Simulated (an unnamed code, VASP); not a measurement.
One calculation of Al3GaN4, two programs

The input INCAR:

```
SYSTEM = Al3GaN4
PREC = Accurate ; ENCUT = 520
EDIFF = 1E-6 ; ISMEAR = 0
SIGMA = 0.02 ; LREAL = .False.
LASPH = .True. ; NELM = 100
ALGO = Fast ; ISIF = 2
LWAVE = .False. ; LCHARG = .True.
GGA = PS ; LELF = .True.
LVHAR = .True. ; NBANDS = 31
```

Contents of KPOINTS:

```
regular mesh
0
Gamma
  6 8 4
  0 0 0
```

POSCAR

```
Al3GaN4
1.0
    4.8966885469      0.0000000000      0.0000000000
    0.0000000000      3.0379567765      0.0000000000
   -0.0032620324      0.0000000000      5.2597133771
Al Ga N
3 1 4
Direct
    0.5000987300      0.5000000000      0.1672803900
    0.0007635700      0.5000000000      0.8349643100
    0.0008865500      0.0000000000      0.3315828000
    0.4997148900      0.0000000000      0.6661637400
    0.1101354300      0.0000000000      0.6662955400
    0.1225865200      0.5000000000      0.1671738600
    0.6259035500      0.5000000000      0.8412775200
    0.6235097600      0.0000000000      0.3252628400
```

Input for the unnamed code:

```yaml
crystal:
  lattice:
    - [4.8966885469, 0.0, 0.0]
    - [0.0, 3.0379567765, 0.0]
    - [-0.0032620324, 0.0, 5.2597133771]
  atoms:
    - { symbol: Al, position: [0.50009873, 0.5, 0.16728039] }
    - { symbol: Al, position: [0.00076357, 0.5, 0.83496431] }
    - { symbol: Al, position: [0.00088655, 0.0, 0.3315828] }
    - { symbol: Ga, position: [0.49971489, 0.0, 0.66616374] }
    - { symbol: "N", position: [0.11013543, 0.0, 0.66629554] }
    - { symbol: "N", position: [0.12258652, 0.5, 0.16717386] }
    - { symbol: "N", position: [0.62590355, 0.5, 0.84127752] }
    - { symbol: "N", position: [0.62350976, 0.0, 0.32526284] }
basis:
  ecutwfc: 420
kpoints:
  mp_grid: { grid: [6, 8, 4] }
hamiltonian:
  xc: pbesol
scf:
  occupations: { method: gaussian, width: 0.02 }
output:
  forces: true
  stress: true
  eigenvalues: true
```

Alike in both runs: task single point; functional PBEsol; k mesh 6 × 8 × 4; occupations gaussian, width 0.02 eV; no spin polarisation.

|  | VASP | unnamed code |
| --- | --- | --- |
| version | VASP 6.6.1 | unnamed code |
| potentials or method | VASP PAW PBE potentials, release 64 (Al, Ga_d, N) | scalar-relativistic, plane waves, PAW |
| plane-wave cutoff (eV) | 520 | 420 |
| valence electrons in the cell | 42 | 42 |

```tsv
	VASP	unnamed code	unnamed code less VASP
gap on the k mesh at the Fermi level (eV)	4.21	4.19	-0.020
least direct gap on the mesh (eV)	4.21	4.19	-0.020
pressure (GPa)	21.2	21.1	-0.11
largest component of the traceless stress (GPa)	0.59	0.61	+0.021
rms of the force components (eV/Å)	0.068	0.061	-0.0077
```

Atom by atom the forces differ by 0.010 eV/Å (rms over components).

Caveats: so large a pressure means that the cell lies far from this level's equilibrium, or that cutoff or potentials fall short (VASP); the potentials were made for another functional, which shifts forces and pressure (VASP). A k mesh can miss the band edges.

Run times:

|  | unnamed code | VASP |
| --- | --- | --- |
| wall time | 10 s | not given |
| run on | 1 thread | 1 core |
| processor | Intel Xeon Platinum 8488C (Sapphire Rapids) | Intel Xeon 6975P-C (Granite Rapids) |
| launch command | `dft run input.yaml --threads 1 --pin off --max-ram 2560MiB --backend cpu --events-out ev --progress --plain --runs-dir out` | `mpirun -np 1 vasp_std > vasp.out` |

Each run was timed once on a host shared with other jobs, which can slow it. A run may also have computed things that aren't shown. The unnamed code was a development build.
